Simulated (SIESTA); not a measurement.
The system is ZrTiN2.

```xyz
4
Lattice="1.5739 0.9087 5.1182 -1.5739 0.9087 5.1182 0.0000 -1.8174 5.1182" Properties=species:S:1:pos:R:3 pbc="T T T"
Zr    0.0000    0.0000    7.6772
Ti    0.0000    0.0000    0.0000
N     0.0000    0.0000    3.9357
N     0.0000    0.0000   11.4187
```

The cell comes from a database or a generator and needn't be the stable form of this composition.

| Property | Result |
| --- | --- |
| Program | SIESTA 5.4.2 |
| Task | single point |
| Functional | PBEsol |
| Potentials or basis | PseudoDojo 0.4 standard (PBEsol files) |
| Basis | DZP (energy shift 0.003 Ry; two zetas on semicore shells) |
| Grid cutoff | 800 Ry |
| Energy shift | 0.003 Ry |
| k mesh | 10 × 10 × 10 |
| Occupations | fermi-dirac, width 0.05 eV |
| Spin | no spin polarisation |

On this cell: pressure -6.9 GPa; largest force 0.029 eV/Å; band gap on the k mesh none (metal or under the smearing width).

The same run follows on a disturbed copy (atoms moved at random, drawn with an rms of 0.05 Å):

```
CELL_PARAMETERS angstrom
1.57391 0.90870 5.11815
-1.57391 0.90870 5.11815
0.00000 -1.81740 5.11815
ATOMIC_POSITIONS crystal
Zr 0.49288 0.51811 0.49987
Ti 0.99447 0.00487 0.99891
N 0.26450 0.25970 0.24619
N 0.75906 0.75190 0.73008
```

**Question.** What changes?

**Answer.** The energy (extrapolated to zero smearing) moves by +11.2 meV/atom; pressure -5.9 GPa; largest force 0.813 eV/Å; band gap on the k mesh none (metal or under the smearing width).

Forces on the atoms (eV/Å):
```
Zr   0.562  0.322 -0.491
Ti   0.238  0.279  0.376
N   -0.421 -0.218  0.366
N   -0.379 -0.384 -0.249
```

Stress tensor (GPa, compression positive):
```
-5.67  0.05  0.04
 0.05 -6.23  0.25
 0.04  0.25 -5.80
```

Caveats: the basis of atomic orbitals isn't converged, which shifts pressures, moduli and gaps.

Of two timed runs behind this (PBEsol single point; inputs of 4 atoms), the shorter took 6.2 min of wall time and the longer 6.8 min, on one thread of Intel Xeon 6975P-C (Granite Rapids). Launch command: `siesta ZrTiN2.fdf > ZrTiN2.out 2>&1`. The hosts were shared with other jobs, which can slow a run.
